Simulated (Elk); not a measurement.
## LuN: near-edge spectrum at the N K edge

```
Lu N
1.0
     0.00000    2.36198    2.36198
     2.36198    0.00000    2.36198
     2.36198    2.36198    0.00000
Lu N
1 1
Cartesian
  0.0000 0.0000 0.0000
  2.3620 2.3620 2.3620
```

Atoms are numbered in the order listed.

The cell is the one relaxed in the Materials Project (mp-1102), not relaxed further here; entries there can be hypothetical.

No spin–orbit coupling, which matters for the heavy atoms here.

Method: Elk 11.2.3 with local patches, DFT, PBE, all-electron APW+lo, Dirac cores, scalar-relativistic bands.

Numerical set-up: a Γ-centred 12×12×12 k mesh, Fermi–Dirac smearing of 0.272 eV, R·Kmax = 8 on the mean sphere radius, lmax = 10, no spin polarisation; no run of a second program bears this one out, and levels, gaps and moments can depend on Elk's basis and start.

The N 1s shell is put among the bands by a local orbital, and Im ε is summed over dipole transitions between independent particles: no core hole and no many-body shifts, Lorentzian width 0.27 eV, then smoothed by a Gaussian of σ = 0.45 eV. The mean is that of the xx, yy and zz components. Energies count from the threshold (the core level to the lowest empty state), 375 eV on the Kohn–Sham scale; measured edges lie higher. Heights depend on the basis, and the smearing of the occupations adds weight just under the threshold. Peak positions grow less certain, by 1 to 2 eV, past some 12 eV over an onset, and fine ripples come from the finite k mesh.

Question: Where do the distinct peaks (prominence of 5 units or more within the range shown) of the orientation-averaged spectrum lie (height, with the largest as 100)?

Answer: 6.4 eV (71), 11.3 eV (100), 17.0 eV (35).

Question: Tabulate the spectrum, scaled to 100 at the maximum of the mean.

Answer: 
| E − threshold (eV) | mean |
| --- | --- |
| -1.4 | 3 |
| -0.8 | 4 |
| -0.1 | 5 |
| 0.5 | 7 |
| 1.1 | 11 |
| 1.8 | 16 |
| 2.4 | 21 |
| 3.0 | 26 |
| 3.7 | 32 |
| 4.3 | 37 |
| 4.9 | 46 |
| 5.6 | 60 |
| 6.2 | 71 |
| 6.9 | 66 |
| 7.5 | 53 |
| 8.1 | 45 |
| 8.8 | 41 |
| 9.4 | 44 |
| 10.0 | 59 |
| 10.7 | 86 |
| 11.3 | 100 |
| 11.9 | 85 |
| 12.6 | 67 |
| 13.2 | 45 |
| 13.8 | 28 |
| 14.5 | 22 |
| 15.1 | 23 |
| 15.7 | 26 |
| 16.4 | 31 |
| 17.0 | 35 |
| 17.6 | 24 |

Timing: the Elk run behind this (2 atoms in its input) took 2.5 min of wall time on one thread (processor not recorded).
